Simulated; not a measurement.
SrAsPt:

```
Pt Sr As
1.0
     4.25751    0.00000    0.00000
    -2.12876    3.68712    0.00000
     0.00000    0.00000    9.06350
Pt Sr As
2 2 2
Direct
  0.66667 0.33333 0.75000
  0.33333 0.66667 0.25000
  0.00000 0.00000 0.00000
  0.00000 0.00000 0.50000
  0.66667 0.33333 0.25000
  0.33333 0.66667 0.75000
```

The cell is a database's computed one.

| Property | Result |
| --- | --- |
| Program | unnamed code |
| Task | single point |
| Functional | PBE |
| Potentials or basis | built-in PAW |
| Cutoff | 420 eV (not typed: the program's choice for these potentials) |
| k mesh | 7 × 7 × 3 |
| Occupations | fermi-dirac, width 0.05 eV |
| Spin | no spin polarisation |

On this cell: pressure 1.8 GPa; largest force under 0.003 eV/Å; band gap on the k mesh none (metal or under the smearing width).

The same run follows on a disturbed copy (atoms moved at random, drawn with an rms of 0.05 Å):

```
Pt Sr As
1.0
     4.25751    0.00000    0.00000
    -2.12876    3.68712    0.00000
     0.00000    0.00000    9.06350
Pt Sr As
2 2 2
Direct
  0.66379 0.33264 0.74765
  0.32608 0.66397 0.25222
  0.00103 0.00126 0.00261
  0.98553 0.99418 0.50235
  0.66172 0.33312 0.25258
  0.33788 0.67395 0.75541
```

Problem. What does the disturbed cell give?

Solution. The energy (extrapolated to zero smearing) moves by +1.8 meV/atom; pressure 1.8 GPa; largest force 0.353 eV/Å; band gap on the k mesh none (metal or under the smearing width).

Forces in eV/Å, atoms in the order of the input:
```
Pt   0.102  0.260  0.087
Pt   0.040  0.077 -0.015
Sr  -0.032  0.001 -0.027
Sr   0.090  0.061 -0.022
As  -0.041 -0.084 -0.008
As  -0.158 -0.315 -0.015
```

Stress tensor (GPa, compression positive):
```
 2.03 -0.10 -0.02
-0.10  2.44 -0.02
-0.02 -0.02  1.03
```

Timing: of two timed runs behind this (PBE single point; inputs of 6 atoms), the shorter took 4.3 s of wall time and the longer 22 s, on 2 threads of Arm Neoverse V2. Launch command: `dft run input.yaml --threads 2 --pin off --max-ram 5120MiB --backend cpu --events-out ev --progress --plain --runs-dir out`. The hosts were shared, and the program was a development build.
